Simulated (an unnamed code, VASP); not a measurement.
HgS: VASP and the unnamed code over several settings

```
Hg S
1.0
     0.00000    2.73379    2.73379
     2.73379    0.00000    2.73379
     2.73379    2.73379    0.00000
Hg S
1 1
Direct
  0.00000 0.00000 0.00000
  0.50000 0.50000 0.50000
```

Change from the starting cell: volume scaled by 0.94.

Single points on this cell with VASP 6.6.1 and the unnamed code. Each row is one pair of runs. Alike in all rows: spin: off; k mesh: 8 × 8 × 8; smearing: fermi-dirac, width 0.05 eV; VASP's potentials, cutoff: VASP PAW PBE potentials, release 64 (Hg, S), 520 eV.

| level | unnamed code's potentials, cutoff | gap on the k mesh at the Fermi level (eV), VASP | gap on the k mesh at the Fermi level (eV), the unnamed code | pressure (GPa), VASP | pressure (GPa), the unnamed code |
| --- | --- | --- | --- | --- | --- |
| PBE | JTH PAW, 870 eV | none | none | 4.5 | 4.2 |
| PBE | unnamed-code PAW, 420 eV | none | none | 4.5 | 4.0 |
| PBE | PseudoDojo standard (PBE files), 898 eV | none | none | 4.5 | 3.9 |
| PBEsol | unnamed-code PAW, 420 eV | none | none | -0.2 | -0.8 |

Pressure (GPa): the two programs differ by at most 0.56.

A gap of «none» marks a metal or a gap that the smearing closes.

Caveats: the PAW data sets were made with another functional, which shifts forces and pressure a little (VASP); the PAW data sets come from PBE, with cores solved anew for the run's functional, which leaves a small shift of forces and pressure (unnamed code).

Wall times: PBE single point in the unnamed code (3 runs), 0.82 to 1.6 s each on 1 to 2 threads; PBEsol single point in the unnamed code, 2.2 s on one thread. They ran on various Arm Neoverse and Intel Xeon processors. Each time covers all that its run computed. The hosts were shared, and the unnamed code was a development build.
